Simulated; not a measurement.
**Relaxing B$_{24}$HN$_{24}$**

The calculation used an electronic-structure code, DFT PBE, scalar-relativistic, plane waves, PAW. Settings: 420 eV cutoff, 2×2×2 k-mesh, Gaussian smearing of 0.01 eV, no spin polarisation.

What was changed: H interstitial, charge +1, atoms relaxed at the host's cell.

In a supercell of 49 atoms the defect feels its periodic images.

Spin polarisation was left out.

Command:

```bash
dft run input.yaml --threads 4 --pin off --max-ram 6144MiB --backend cpu --events-out ev --progress --plain --runs-dir out
```

Input:

```yaml
crystal:
  lattice:
    - [0.0, 0.0, 8.3431635353]
    - [7.5365434309, -4.3512253786, 0.0]
    - [0.0, 8.7024507571, 0.0]
  atoms:
    - { symbol: B, position: [0.2750683619, 0.0, 0.1666929698] }
    - { symbol: B, position: [0.2711614648, 0.4999832242, 0.1666729884] }
    - { symbol: B, position: [0.2728021088, 0.3334098032, 0.3334098032] }
    - { symbol: B, position: [0.2711614648, 0.1666729884, 0.4999832242] }
    - { symbol: B, position: [0.2728021088, 0.0, 0.6665901968] }
    - { symbol: B, position: [0.2711614648, 0.8333270116, 0.3333102358] }
    - { symbol: B, position: [0.2711614648, 0.6666897642, 0.5000167758] }
    - { symbol: B, position: [0.2711614648, 0.5000167758, 0.6666897642] }
    - { symbol: B, position: [0.2711614648, 0.3333102358, 0.8333270116] }
    - { symbol: B, position: [0.2750683619, 0.1666929698, 0.0] }
    - { symbol: B, position: [0.2750683619, 0.8333070302, 0.8333070302] }
    - { symbol: B, position: [0.2728021088, 0.6665901968, 0.0] }
    - { symbol: B, position: [0.7249316381, 0.1666929698, 0.1666929698] }
    - { symbol: B, position: [0.7288385352, 0.6666897642, 0.1666729884] }
    - { symbol: B, position: [0.7288385352, 0.4999832242, 0.3333102358] }
    - { symbol: B, position: [0.7288385352, 0.3333102358, 0.4999832242] }
    - { symbol: B, position: [0.7288385352, 0.1666729884, 0.6666897642] }
    - { symbol: B, position: [0.7271978912, 0.0, 0.3334098032] }
    - { symbol: B, position: [0.7288385352, 0.8333270116, 0.5000167758] }
    - { symbol: B, position: [0.7271978912, 0.6665901968, 0.6665901968] }
    - { symbol: B, position: [0.7288385352, 0.5000167758, 0.8333270116] }
    - { symbol: B, position: [0.7271978912, 0.3334098032, 0.0] }
    - { symbol: B, position: [0.7249316381, 0.0, 0.8333070302] }
    - { symbol: B, position: [0.7249316381, 0.8333070302, 1.0] }
    - { symbol: "N", position: [0.7237215003, 0.0, 0.1667820415] }
    - { symbol: "N", position: [0.7289598819, 0.5000243922, 0.1666650636] }
    - { symbol: "N", position: [0.7278104671, 0.3333143904, 0.3333143904] }
    - { symbol: "N", position: [0.7289598819, 0.1666650636, 0.5000243922] }
    - { symbol: "N", position: [0.7278104671, 0.0, 0.6666856096] }
    - { symbol: "N", position: [0.7289598819, 0.8333349364, 0.3333593287] }
    - { symbol: "N", position: [0.7289598819, 0.6666406713, 0.4999756078] }
    - { symbol: "N", position: [0.7289598819, 0.4999756078, 0.6666406713] }
    - { symbol: "N", position: [0.7289598819, 0.3333593287, 0.8333349364] }
    - { symbol: "N", position: [0.7237215003, 0.1667820415, 0.0] }
    - { symbol: "N", position: [0.7237215003, 0.8332179585, 0.8332179585] }
    - { symbol: "N", position: [0.7278104671, 0.6666856096, 0.0] }
    - { symbol: "N", position: [0.2762784997, 0.1667820415, 0.1667820415] }
    - { symbol: "N", position: [0.2710401181, 0.6666406713, 0.1666650636] }
    - { symbol: "N", position: [0.2710401181, 0.5000243922, 0.3333593287] }
    - { symbol: "N", position: [0.2710401181, 0.3333593287, 0.5000243922] }
    - { symbol: "N", position: [0.2710401181, 0.1666650636, 0.6666406713] }
    - { symbol: "N", position: [0.2721895329, 0.0, 0.3333143904] }
    - { symbol: "N", position: [0.2710401181, 0.8333349364, 0.4999756078] }
    - { symbol: "N", position: [0.2721895329, 0.6666856096, 0.6666856096] }
    - { symbol: "N", position: [0.2710401181, 0.4999756078, 0.8333349364] }
    - { symbol: "N", position: [0.2721895329, 0.3333143904, 0.0] }
    - { symbol: "N", position: [0.2762784997, 0.0, 0.8332179585] }
    - { symbol: "N", position: [0.2762784997, 0.8332179585, 1.0] }
    - { symbol: H, position: [0.0, 0.0, 0.0] }
  host:
    lattice:
      - [2.5121811436, 0.0, 0.0]
      - [-1.2560905718, 2.1756126893, 0.0]
      - [0.0, 0.0, 8.3431635353]
    atoms:
      - { symbol: B, position: [0.3333333333, 0.6666666667, 0.25] }
      - { symbol: B, position: [0.6666666667, 0.3333333333, 0.75] }
      - { symbol: "N", position: [0.3333333333, 0.6666666667, 0.75] }
      - { symbol: "N", position: [0.6666666667, 0.3333333333, 0.25] }
total_charge: 1
basis:
  ecutwfc: 420
  xc_grid: 2
kpoints:
  mp_grid: { grid: [2, 2, 2], shift: [0.0, 0.0, 0.0] }
hamiltonian:
  xc: pbe
scf:
  occupations: { method: gaussian, width: 0.01 }
output:
  forces: true
  stress: false
  eigenvalues: true
  charged_corrections:
    defect_position: [0.0, 0.0, 0.0]
    epsilon: [[5.4678, 0.0, 0.0], [0.0, 5.4678, 0.0], [0.0, 0.0, 2.1413]]
relax:
  adjacent_minimum: "off"
  f_tol: 0.025
  max_steps: 45
```

F is the free energy.

Steps:

```tsv
step	F − F(1) (eV)	largest force component (eV/Å)
1	0.0000	0.216
2	-0.1499	0.259
3	-0.3495	0.300
4	-0.5863	0.371
5	-0.6369	0.165
6	-0.6649	0.035
7	-0.6656	0.118
8	-0.6682	0.009
9	-0.6682	0.009
```

Relaxed structure:

```
CELL_PARAMETERS angstrom
0.00000 0.00000 8.34316
7.53654 -4.35123 0.00000
0.00000 8.70245 0.00000
ATOMIC_POSITIONS crystal
B 0.20460 0.00000 0.16827
B 0.21283 0.50017 0.16696
B 0.20706 0.33491 0.33491
B 0.21283 0.16696 0.50017
B 0.20706 0.00000 0.66509
B 0.21283 0.83304 0.33320
B 0.21283 0.66680 0.49983
B 0.21283 0.49983 0.66680
B 0.21283 0.33320 0.83304
B 0.20460 0.16827 0.00000
B 0.20460 0.83173 0.83173
B 0.20706 0.66509 0.00000
B 0.79540 0.16827 0.16827
B 0.78717 0.66680 0.16696
B 0.78717 0.50017 0.33320
B 0.78717 0.33320 0.50017
B 0.78717 0.16696 0.66680
B 0.79294 0.00000 0.33491
B 0.78717 0.83304 0.49983
B 0.79294 0.66509 0.66509
B 0.78717 0.49983 0.83304
B 0.79294 0.33491 0.00000
B 0.79540 0.00000 0.83173
B 0.79540 0.83173 0.00000
N 0.80134 0.00000 0.16655
N 0.78782 0.50013 0.16660
N 0.78821 0.33326 0.33326
N 0.78782 0.16660 0.50013
N 0.78821 0.00000 0.66674
N 0.78782 0.83340 0.33353
N 0.78782 0.66647 0.49987
N 0.78782 0.49987 0.66647
N 0.78782 0.33353 0.83340
N 0.80134 0.16655 0.00000
N 0.80134 0.83345 0.83345
N 0.78821 0.66674 0.00000
N 0.19866 0.16655 0.16655
N 0.21218 0.66647 0.16660
N 0.21218 0.50013 0.33353
N 0.21218 0.33353 0.50013
N 0.21218 0.16660 0.66647
N 0.21179 0.00000 0.33326
N 0.21218 0.83340 0.49987
N 0.21179 0.66674 0.66674
N 0.21218 0.49987 0.83340
N 0.21179 0.33326 0.00000
N 0.19866 0.00000 0.83345
N 0.19866 0.83345 0.00000
H 0.00000 0.00000 0.00000
```

The run converged. It took 40 s on 4 threads of Intel(R) Xeon(R) 6975P-C (Granite Rapids), on a shared host, peak memory 1.8 GiB.